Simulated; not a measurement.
**How the vibrations of MgO change with volume**

Computed with DFT LDA, scalar-relativistic, plane waves, PAW. Plane waves to 420 eV; Γ-centred k mesh 10×10×10; fixed occupations. No spin polarisation. Phonons by linear response, acoustic sum rule imposed.

Relaxed structure:
```cif
data_structure
_symmetry_space_group_name_H-M 'Fm-3m'
_symmetry_Int_Tables_number 225
_cell_length_a 4.1591
_cell_length_b 4.1591
_cell_length_c 4.1591
_cell_angle_alpha 90.000
_cell_angle_beta 90.000
_cell_angle_gamma 90.000
_cell_volume 71.94
loop_
_atom_site_label
_atom_site_type_symbol
_atom_site_symmetry_multiplicity
_atom_site_Wyckoff_symbol
_atom_site_fract_x
_atom_site_fract_y
_atom_site_fract_z
_atom_site_occupancy
Mg1 Mg 4 a 0.00000 0.00000 0.00000 1
O1 O 4 b 0.50000 0.00000 0.00000 1
```

Cells at 0.98 and 1.02 times the equilibrium volume were relaxed in shape and atoms as far as symmetry leaves them free; γ = −d ln ν / d ln V, modes matched by rank.

Task: Give the optical frequencies at Γ without the LO field (cm⁻¹) at the three volumes and the mode Grüneisen parameters.

Result:
```
0.98 V    V  1.02 V     γ  degeneracy
   428  408     390  2.34           3
```

Task: What pressures hold the two strained cells, and what bulk modulus follows?

Result: 3.63 GPa at 0.98 V and -3.28 GPa at 1.02 V, so B = −dP/d ln V ≈ 173 GPa.

Task: How does the gap respond?

Result: It is 5.24, 5.04 and 4.84 eV at 0.98, 1 and 1.02 V: dE_g/d ln V = -10.2 eV.

Task: And the dielectric constants (a third of the trace)?

Result: ε∞: 3.16, 3.18, 3.20; ε0: 9.2, 9.8, 10.4, in order of rising volume.

Wall times, where recorded: LDA single point (2 runs, 2 atoms), 0.37 to 0.39 s each; LDA cell relaxation (2 atoms), 1.2 s; LDA phonon run (3 runs), 3.8 to 4.1 s each. They ran on one thread of AMD EPYC 9R45 (Zen 5). Launch command: `dft run input.yaml --threads 1 --pin off --max-ram 3072MiB --backend cpu --events-out ev --progress --plain --runs-dir out`. This isn't a like-for-like benchmark. The hosts were shared with other jobs. The program was a development build.
